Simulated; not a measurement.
**NiPt: the effect of functional**

The system is NiPt.

```
Pt Ni
1.0
     1.38015    0.79683    4.31260
    -1.38015    0.79683    4.31260
     0.00000   -1.59366    4.31260
Pt Ni
1 1
Direct
  0.50000 0.50000 0.50000
  0.00000 0.00000 0.00000
```

The cell comes from a database or a generator and needn't be the stable form of this composition.

The cell isn't the ideal one: volume scaled by 1.06.

Alike in all runs:

* Program: an electronic-structure code
* Task: single point
* Potentials or basis: built-in PAW
* k mesh: 11 × 11 × 11
* Occupations: fermi-dirac, width 0.05 eV
* Spin: collinear spin, ferromagnetic start
* Starting moments: [0.0, 1.0] μB

```csv
functional,cutoff,pressure (GPa),moment (μB)
LDA,420 eV (not typed: the program's choice for these potentials),?,?
PBEsol,420 eV (not typed: the program's choice for these potentials),-17.9,1.06
r2SCAN,500 eV (not typed: the program's choice for these potentials),-11.8,1.13
```

Question: What does the run with functional LDA give?

Answer: Pressure -23.3 GPa; moment 1.03 μB.

Caveats: the PAW data sets come from PBE, with cores solved anew for the run's functional, which leaves a small shift of forces and pressure; the magnetic or orbital state may not be the lowest (some runs).

Runs at the PBE level aren't shown here.

Wall times with 2 atoms in the input: LDA single point, 12 s; PBEsol single point, 12 s; r2SCAN single point, 37 s. They ran on one thread of Intel Xeon at 2.3 GHz. Launch command: `dft run input.yaml --threads 1 --pin off --max-ram 3584MiB --backend cpu --events-out ev --progress --plain --runs-dir out`. Each time covers all that its run computed. The hosts were shared, and the program was a development build.
